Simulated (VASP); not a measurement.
The system is BiClO.

```xyz
6
Lattice="3.8855 0.0000 0.0000 0.0000 3.8855 0.0000 0.0000 0.0000 7.3489" Properties=species:S:1:pos:R:3 pbc="T T T"
Bi    0.0000    1.9428    4.9308
Bi    1.9428    0.0000    2.4181
Cl    1.9428    0.0000    6.2671
Cl    0.0000    1.9428    1.0818
O     1.9428    1.9428    3.6745
O     0.0000    0.0000    3.6745
```

```yaml
Program: VASP 6.6.1
Task: relaxation of cell and atoms
Functional: PBE
Dispersion: D3(BJ)
Potentials_or_basis: VASP PAW PBE potentials, release 64 (Bi_d, Cl, O)
Cutoff: 600 eV
k_mesh: 7 × 7 × 4
Occupations: fermi-dirac, width 0.05 eV
Spin: no spin polarisation
```

At the start: pressure 1.7 GPa; volume 18.49 Å³/atom.

How do energy, volume and symmetry change on relaxing?

Over 12 steps the energy falls by 2.1 meV/atom and the volume is 18.66 Å³/atom (+0.9 %); space group P4/nmm (No. 129, to 0.05 Å).

The path:
| step | energy change (eV) | largest force (eV/Å) | pressure (GPa) | volume (Å³) |
| --- | --- | --- | --- | --- |
| 1 | 0.0000 | 0.3930 | 1.68 | 110.95 |
| 2 | -0.0013 | 0.2809 | -1.65 | 114.08 |
| 3 | -0.0120 | 0.0387 | -0.09 | 112.54 |
| 4 | -0.0120 | 0.0457 | -0.05 | 112.51 |
| 5 | -0.0122 | 0.0265 | -0.02 | 112.39 |
| 6 | -0.0123 | 0.0248 | 0.05 | 112.16 |
| 7 | -0.0125 | 0.0221 | -0.02 | 112.17 |
| 8 | -0.0126 | 0.0256 | -0.10 | 112.18 |
| 9 | -0.0127 | 0.0158 | -0.01 | 112.06 |
| 10 | -0.0127 | 0.0141 | 0.03 | 112.00 |
| 11 | -0.0127 | 0.0106 | 0.01 | 111.99 |
| 12 | -0.0127 | 0.0078 | -0.02 | 111.95 |

Final structure:
```
Bi Cl O
1.0
     3.90813    0.00000    0.00000
     0.00000    3.90813    0.00000
     0.00000    0.00000    7.33002
Bi Cl O
2 2 2
Direct
  0.00000 0.50000 0.67339
  0.50000 0.00000 0.32661
  0.50000 0.00000 0.85425
  0.00000 0.50000 0.14575
  0.50000 0.50000 0.50000
  0.00000 0.00000 0.50000
```

The cell as given is a measured one (18.49 Å³/atom); PBE+D3(BJ) puts the equilibrium volume +0.9 % from it, thermal expansion not counted.

The PBE+D3(BJ) cell relaxation behind this (6 atoms in its input) took 8.9 min of wall time on one MPI rank of Intel Xeon Platinum 8488C (Sapphire Rapids). Command: `mpirun -np 1 vasp_std > vasp.out`. The host was shared with other jobs.
